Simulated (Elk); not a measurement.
**Ti L2,3-edge absorption of TiRu**

```
Ti Ru
1.0
     3.06957    0.00000    0.00000
     0.00000    3.06957    0.00000
     0.00000    0.00000    3.06957
Ti Ru
1 1
Direct
  0.00000 0.00000 0.00000
  0.50000 0.50000 0.50000
```

Atom numbers follow the list: Ti1, Ru2.

Structure from Materials Project entry mp-592 (possibly hypothetical), not relaxed further.

All numbers below come from Elk 11.2.3 with local patches, DFT, PBE, all-electron APW+lo, Dirac cores, scalar-relativistic bands with second-variational spin-orbit coupling.

Settings: a Γ-centred 9×9×9 k mesh, Fermi–Dirac smearing of 0.272 eV, R·Kmax = 8 on the mean sphere radius, lmax = 10, no spin polarisation; no run of a second program bears this one out, and levels, gaps and moments can depend on Elk's basis and start; second-variational spin–orbit splittings of p shells run somewhat low.

The Ti 2p shell is put among the bands by a local orbital, and Im ε is summed over dipole transitions between independent particles: no core hole and no many-body shifts, Lorentzian width 0.27 eV, then smoothed by a Gaussian of σ = 0.45 eV. The mean is that of the xx, yy and zz components. Energies count from the threshold (the core level to the lowest empty state), 437 eV on the Kohn–Sham scale; measured edges lie higher. Transitions from the deeper spin–orbit partner start 5.7 eV higher, and overlap the range shown. Heights depend on the basis, and the smearing of the occupations adds weight just under the threshold. Peak positions grow less certain, by 1 to 2 eV, past some 12 eV over an onset, and fine ripples come from the finite k mesh.

Question: Where do the distinct peaks (prominence of 5 units or more within the range shown) of the orientation-averaged spectrum lie (height, with the largest as 100)?

Answer: 1.6 eV (100), 7.4 eV (58).

Question: Tabulate the spectrum, scaled to 100 at the maximum of the mean.

Answer: 
```json
{"E − threshold (eV)": "-1.4", "mean": "4"}
{"E − threshold (eV)": "-0.6", "mean": "9"}
{"E − threshold (eV)": "0.3", "mean": "32"}
{"E − threshold (eV)": "1.1", "mean": "85"}
{"E − threshold (eV)": "1.9", "mean": "98"}
{"E − threshold (eV)": "2.7", "mean": "90"}
{"E − threshold (eV)": "3.6", "mean": "57"}
{"E − threshold (eV)": "4.4", "mean": "32"}
{"E − threshold (eV)": "5.2", "mean": "24"}
{"E − threshold (eV)": "6.0", "mean": "32"}
{"E − threshold (eV)": "6.9", "mean": "52"}
{"E − threshold (eV)": "7.7", "mean": "56"}
{"E − threshold (eV)": "8.5", "mean": "50"}
{"E − threshold (eV)": "9.3", "mean": "38"}
{"E − threshold (eV)": "10.2", "mean": "30"}
{"E − threshold (eV)": "11.0", "mean": "24"}
{"E − threshold (eV)": "11.8", "mean": "21"}
{"E − threshold (eV)": "12.6", "mean": "18"}
{"E − threshold (eV)": "13.5", "mean": "17"}
{"E − threshold (eV)": "14.3", "mean": "16"}
{"E − threshold (eV)": "15.1", "mean": "18"}
{"E − threshold (eV)": "15.9", "mean": "21"}
{"E − threshold (eV)": "16.8", "mean": "22"}
{"E − threshold (eV)": "17.6", "mean": "19"}
```

Cost: the Elk run behind this (2 atoms in its input) took 8.1 min of wall time on one thread (processor not recorded).
